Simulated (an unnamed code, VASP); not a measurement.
# One calculation of TiNi, two programs

```
Ti Ni
1.0
     2.97011    0.00000    0.00000
     0.00000    2.97011    0.00000
     0.00000    0.00000    2.97011
Ti Ni
1 1
Direct
  0.50000 0.50000 0.50000
  0.00000 0.00000 0.00000
```

Alike in both runs: functional PBE; dispersion D3(BJ); k mesh 14 × 14 × 14; occupations gaussian, width 0.1 eV; no spin polarisation.

The unnamed code relaxed the structure, and its values are those at the end. VASP's run is a single point on that final structure, the one shown.

|  | VASP | unnamed code |
| --- | --- | --- |
| version | VASP 6.6.1 | unnamed code |
| potentials or method | VASP PAW PBE potentials, release 64 (Ti_sv, Ni) | scalar-relativistic, plane waves, PAW |
| plane-wave cutoff (eV) | 520 | 420 |
| valence electrons in the cell | 22 | 30 |

The unnamed code gave:

```
gap on the k mesh at the Fermi level (eV) : none
pressure (GPa)                            : 0.0
```

Q: Which values does VASP return?

A: gap on the k mesh at the Fermi level (eV): none; pressure (GPa): -0.7.

A gap of «none» marks a metal or a gap that the smearing closes. With one functional, cell and mesh, what is left measures potentials, basis and numerics. The two sets of potentials don't hold the same shells in valence.

Caveats: pairwise dispersion overbinds metals, which lowers pressure and volume. Spin polarisation is off, so any magnetic state and its effect on volume and gap are missing.

Time and hardware:

- unnamed code: 16 s of wall time on 1 thread of an AMD EPYC 7R43 (Zen 3), started by `dft run input.yaml --threads 1 --pin off --max-ram 2560MiB --backend cpu --events-out ev --progress --plain --runs-dir out`.

Each run was timed once on a shared host, so it is rough. The unnamed code's time covers its whole relaxation, of 4 steps. The unnamed code was a development build. These times show the scale of the cost.
